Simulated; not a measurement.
## CoSi: the effect of functional

The system is CoSi.

```
CELL_PARAMETERS angstrom
2.76267 0.00000 0.00000
0.00000 2.76267 0.00000
0.00000 0.00000 2.76267
ATOMIC_POSITIONS crystal
Co 0.00000 0.00000 0.00000
Si 0.50000 0.50000 0.50000
```

Measurements of this composition are mostly on another form, of space group No. 198.

The cell isn't the ideal one: volume scaled by 0.98.

Alike in all runs:

- Program: an electronic-structure code
- Task: single point
- Potentials or basis: all-electron LAPW, scalar-relativistic
- Basis error allowed: 0.001 eV/atom
- k mesh: 10 × 10 × 10
- Occupations: fermi-dirac, width 0.05 eV
- Spin: collinear spin, ferromagnetic start
- Starting moments: [2.0, 0.0] μB

```csv
functional,cutoff,pressure (GPa),moment (μB)
LDA,277 eV (chosen from the basis error),-8.5,0.37
PBEsol,276 eV (chosen from the basis error),?,?
r2SCAN,276 eV (chosen from the basis error),0.1,0.94
```

Problem. What does the run with functional PBEsol give?

Solution. Pressure -2.1 GPa; moment 0.52 μB.

Wall time of the runs with 2 atoms in the input: LDA single point, 4.3 s; PBEsol single point, 4.3 s; r2SCAN single point, 8.9 s. They ran on 2 threads of AMD EPYC 9R45 (Zen 5). The times give a sense of scale, and aren't a controlled comparison. The hosts were shared, and the program was a development build.
